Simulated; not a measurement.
Cu3Pd:

```xyz
4
Lattice="3.6900 0.0000 0.0000 0.0000 3.6900 0.0000 0.0000 0.0000 3.6900" Properties=species:S:1:pos:R:3 pbc="T T T"
Pd    0.0000    0.0000    0.0000
Cu    1.8450    1.8450    0.0000
Cu    1.8450    0.0000    1.8450
Cu    0.0000    1.8450    1.8450
```

Base run:

| Quantity | Value |
| --- | --- |
| Program | unnamed code |
| Functional | LDA |
| Potentials or basis | all-electron LAPW, scalar-relativistic |
| Cutoff | 269 eV (chosen from the basis error) |
| Basis error allowed | 0.002 eV/atom |
| k mesh | 7 × 7 × 7 |
| Occupations | fermi-dirac, width 0.05 eV |
| Spin | no spin polarisation |

Its results: pressure -10.6 GPa.

Task: The run is repeated on the same cell with these changes: functional from LDA to PBEsol. What comes out?

Result: Pressure -4.6 GPa.

PBEsol binds less tightly than LDA, so the same cell stands under more pressure.

Time and hardware: of two timed runs behind this (inputs of 4 atoms), the shorter needed 13 s of wall time and the longer 14 s, on 2 threads of Arm Neoverse V2. The hosts were shared, so the times are rough. The program was a development build.
